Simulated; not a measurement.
# Relaxing CsPbF3

All numbers below come from DFT PBE, scalar-relativistic, plane waves, PAW. Run with 420 eV cutoff, 6×6×6 k-mesh, Gaussian smearing of 0.02 eV, no spin polarisation.

What was changed: uniaxial strain along c, with a, b and atoms relaxed: -2.0 %.

Spin–orbit coupling is left out, which can shift energies with elements as heavy as these.

Command:

```bash
dft run input.yaml --threads 1 --pin off --max-ram 2560MiB --backend cpu --events-out ev --progress --plain --runs-dir out
```

Input:

```yaml
crystal:
  lattice:
    - [4.9299152173, 0.0, 0.0]
    - [0.0, 4.9299152173, 0.0]
    - [0.0, 0.0, 4.8072805104]
  atoms:
    - { symbol: Cs, position: [0.5, 0.5, 0.5] }
    - { symbol: Pb, position: [0.0, 0.0, 0.0] }
    - { symbol: F, position: [0.5, 0.0, 0.0] }
    - { symbol: F, position: [0.0, 0.5, 0.0] }
    - { symbol: F, position: [0.0, 0.0, 0.5] }
basis:
  ecutwfc: 420
kpoints:
  mp_grid: { grid: [6, 6, 6] }
hamiltonian:
  xc: pbe
scf:
  occupations: { method: gaussian, width: 0.02 }
output:
  forces: true
  stress: true
  eigenvalues: true
relax:
  adjacent_minimum: "off"
  f_tol: 0.008
  max_steps: 40
  cell: { stress_tol: 0.015, fix: [c, angles] }
```

F is the free energy. Steps run on the plane waves of an earlier cell, but the last one, and at times one on the way, on a freshly chosen basis, so a repeated geometry can differ a little in energy. The held parts of the cell keep their stress, so P needn't end at zero.

Steps:

```json
{"step": "1", "F − F(1) (eV)": "0.0000", "largest force component (eV/Å)": "0.000", "V (Å³/atom)": "23.367", "P (GPa)": "0.47"}
{"step": "2", "F − F(1) (eV)": "-0.0005", "largest force component (eV/Å)": "0.000", "V (Å³/atom)": "23.323", "P (GPa)": "0.56"}
{"step": "3", "F − F(1) (eV)": "-0.0004", "largest force component (eV/Å)": "0.000", "V (Å³/atom)": "23.330", "P (GPa)": "0.54"}
{"step": "4", "F − F(1) (eV)": "-0.0001", "largest force component (eV/Å)": "0.000", "V (Å³/atom)": "23.330", "P (GPa)": "0.54"}
```

Relaxed structure:

```
CELL_PARAMETERS angstrom
4.92596 0.00000 0.00000
0.00000 4.92596 0.00000
0.00000 0.00000 4.80728
ATOMIC_POSITIONS crystal
Cs 0.50000 0.50000 0.50000
Pb 0.00000 0.00000 0.00000
F 0.50000 0.00000 0.00000
F 0.00000 0.50000 0.00000
F 0.00000 0.00000 0.50000
```

The structure is tetragonal, space group P4/mmm (No. 123). Conventional cell: a = 4.926 Å, b = 4.926 Å, c = 4.807 Å, α = 90.00°, β = 90.00°, γ = 90.00°. Around Cs (site symmetry 4/mmm) lie 12 F at 3.44 to 3.48 Å. Pb (site symmetry 4/mmm) has 6 F at 2.40 to 2.46 Å as nearest neighbours. Around F (site symmetry mmm) lie 2 Pb at 2.46 Å. F (site symmetry 4/mmm) has 2 Pb at 2.40 Å as nearest neighbours.

The run converged. It took 2.5 min on 1 thread of AMD EPYC 7R43 64-Core Processor (Zen 3) (shared host), peak memory 0.5 GiB.